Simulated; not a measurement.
**CsCl-type ZrPt**

**What was measured.** A cell as deposited of cubic ZrPt (space group Pm-3m), temperature not stated, from the Crystallography Open Database (1964), has a = 3.310 Å and 18.13 Å³/atom.

Computed with an electronic-structure code (plane waves, PAW, 420 eV cutoff): PBE, scalar-relativistic, no spin polarisation, 10×10×10 k-mesh, Gaussian smearing of 0.05 eV; PAW files: the program's generated set soft_2.

```cif
data_structure
_symmetry_space_group_name_H-M 'Pm-3m'
_symmetry_Int_Tables_number 221
_cell_length_a 3.3544
_cell_length_b 3.3544
_cell_length_c 3.3544
_cell_angle_alpha 90.000
_cell_angle_beta 90.000
_cell_angle_gamma 90.000
_cell_volume 37.74
loop_
_atom_site_label
_atom_site_type_symbol
_atom_site_symmetry_multiplicity
_atom_site_Wyckoff_symbol
_atom_site_fract_x
_atom_site_fract_y
_atom_site_fract_z
_atom_site_occupancy
Zr1 Zr 1 a 0.00000 0.00000 0.00000 1
Pt1 Pt 1 b 0.50000 0.50000 0.50000 1
```

The start was a prototype's sites filled with these elements; the Crystallography Open Database holds the compound in this structure.

The cell above was scaled in volume, its shape and atoms being fixed by the lattice's symmetry. Energies are counted from the cell above.

The cell is relaxed to zero pressure at this level.

```
V (Å³/atom)  ΔE (meV/atom)  P (GPa)
      17.83           33.2     10.8
      18.12           17.0      7.5
      18.49              ?        ?
      18.87            0.0      0.0
      19.25            3.9     -3.2
      19.63           14.9     -6.0
      20.19           43.1     -9.8
      20.76           83.4    -12.9
```

**Question.** Fill in the withheld row.

**Answer.** ΔE (meV/atom): 4.1, P (GPa): 3.6.

**Question.** What do the points give for the equilibrium volume, the bulk modulus and its pressure derivative (third-order Birch–Murnaghan)?

**Answer.** V0 = 18.87 Å³/atom, B0 = 169 GPa, B0′ = 4.5.

B0·V0 = 168.5 GPa × 18.87 Å³ = 19.85 eV/atom sets the scale: near the minimum ΔE ≈ ½ B0 V0 x², with x = V/V0 − 1, and a pressure of 1.7 GPa squeezes the volume by about 1 %. At the ends of the curve: x = −5.5 % predicts 29.9 meV/atom and the run gives 33.2; x = +10.0 % predicts 99.5 meV/atom and the run gives 83.4. The lopsidedness is anharmonic: atoms resist being pushed together more than being pulled apart.

**Comparison.** The computed cell (3.354 Å, 18.87 Å³/atom) differs from the database's by +4.1 % in volume, about +1.3 % in length. PBE usually overestimates volumes by a few per cent. Spin–orbit coupling, left out, also moves the volume of such heavy elements' compounds.

These numbers lack spin–orbit coupling. The run is a metal.

Run times: 8 of the runs behind this (PBE single point; inputs of 2 atoms) took 1.4 to 9.3 s of wall time each (median 1.6 s), on 2 threads of Arm Neoverse V1. Launch command: `dft run input.yaml --threads 2 --pin off --max-ram 2662MiB --backend cpu --events-out ev --progress --plain --runs-dir out`. The hosts were shared with other jobs. The program was a development build.
